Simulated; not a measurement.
## ScCuO₂: input and output

input.yaml

```yaml
crystal:
  lattice:
    - [3.24765082, 0.0, 0.0]
    - [-1.62382541, 2.81254455, 0.0]
    - [0.0, 0.0, 11.51259057]
  atoms:
    - { symbol: Cu, position: [0.3333, 0.6667, 0.25] }
    - { symbol: Cu, position: [0.6666, 0.3333, 0.75] }
    - { symbol: Sc, position: [0.0, 0.0, 0.0] }
    - { symbol: Sc, position: [0.0, 0.0, 0.5] }
    - { symbol: O, position: [0.3333, 0.6667, 0.0895] }
    - { symbol: O, position: [0.6666, 0.3333, 0.5895] }
    - { symbol: O, position: [0.3333, 0.6667, 0.4105] }
    - { symbol: O, position: [0.6667, 0.3334, 0.9105] }
kpoints:
  mp_grid: { grid: [8, 8, 2], shift: [0, 0, 0] }
  band_path:
    path:
      - [0.0, 0.0, 0.0]
      - [0.50000024, -3.2e-07, 0.0]
      - [0.33333349, 0.33333286, 0.0]
      - [0.0, 0.0, 0.0]
      - [0.0, 0.0, 0.5]
      - [0.50000024, -3.2e-07, 0.5]
      - [0.33333349, 0.33333286, 0.5]
      - [0.0, 0.0, 0.5]
      - [0.50000024, -3.2e-07, 0.5]
      - [0.50000024, -3.2e-07, 0.0]
      - [0.33333349, 0.33333286, 0.5]
    npoints: 6
magnetization:
  spin_polarized: true
scf:
  occupations: { method: cold, width: 0.0212 }
  lower_state_search: "off"
  max_iter: 200
hamiltonian:
  pseudopotentials: { kind: paw }
  xc: r2scan
  hubbard:
    projectors: all-electron-ortho-atomic
    sites: [{ species: Cu, l: d, u: 6.18, j: 0.44 }]
basis:
  ecutwfc: 500
  fft_grid_basis: typed
output:
  forces: true
  stress: true
  eigenvalues: true
  bader: true
  populations: true
  elf: true
  write_potential: true
  volumetric_format: npy
  dos:
    e_range: [-12, 8]
    de: 0.05
    projected: { site_lists: { Cu: [Cu], O: [O], Sc: [Sc] } }
checkpoint:
  read: saved_state
```

The run starts from an earlier solution of this cell. The state carries no moments; the state need not be the lowest.

Parts of the output:

```
Magnetization: 0.0000 μB (42.0000 up, 42.0000 down)
Absolute magnetization: 0.0000 μB (∫|ρ↑−ρ↓|)
Spin contamination: 0.0000 ħ² per cell (⟨S²⟩ above its minimum at these occupations)
Per-site moments (μB) at R_I (Å): [(0.0, 0.7622), (0.0, 0.7622), (0.0, 0.8825), (0.0, 0.8825), (0.0, 0.7622), (0.0, 0.7622), (0.0, 0.7622), (0.0, 0.7622)]
Free energy (F): -19826.8387 eV
Harris-Foulkes:  -19826.8387 eV  (|F-HF|=3.57e-9)
Internal energy: -19826.8387 eV  (E = F + TS)
E sigma→0 (E₀):  -19826.8387 eV
Fermi energy:    9.6313 eV
--- Forces (eV/Å), atoms counted from 1 ---
  atom   1  Cu     0.0000     0.0000     0.0000
  atom   2  Cu     0.0002     0.0003     0.0000
  atom   3  Sc    -0.0005     0.0008     0.0000
  atom   4  Sc    -0.0010     0.0000     0.0000
  atom   5  O      0.0009     0.0000    -0.4465
  atom   6  O      0.0004     0.0006    -0.4465
  atom   7  O      0.0005    -0.0007     0.4465
  atom   8  O     -0.0005    -0.0009     0.4465
--- Stress (GPa, compression-positive) ---
       -4.4513      -0.0004       0.0020
       -0.0004      -4.4515       0.0034
        0.0020       0.0034      -1.5574
  P = ⅓ Tr σ = -3.4867 GPa (-34.867 kbar)
--- Löwdin populations: 8 sites ---
  site symbol       q [e]    m [muB]
     0     Cu     18.4224     0.0000
     1     Cu     18.4224     0.0000
     2     Sc      9.7527     0.0000
     3     Sc      9.7527     0.0000
     4      O      6.8475     0.0000
     5      O      6.8475     0.0000
     6      O      6.8475     0.0000
     7      O      6.8475     0.0000
  spilling = 0.0031 (of n_electrons = 84.0000)
--- Bader charges: 8 sites ---
  site symbol  charge [e]  shift [e]    m [muB]
     0     Cu      0.5592     0.0050     0.0000
     1     Cu      0.5592     0.0050     0.0000
     2     Sc      2.1085     0.0005     0.0000
     3     Sc      2.1085     0.0005     0.0000
     4      O     -1.3339     0.0028     0.0000
     5      O     -1.3339     0.0028     0.0000
     6      O     -1.3339     0.0028     0.0000
     7      O     -1.3338     0.0028     0.0000
```

Absolute energies hang on the potentials; compare differences alone.

Origin: a database entry at a rescaled volume. Caveats: the input typed no starting moments.

Cost: the run behind this (8 atoms in its input) took 2 min of wall time on one thread (processor not recorded). The program was a development build.
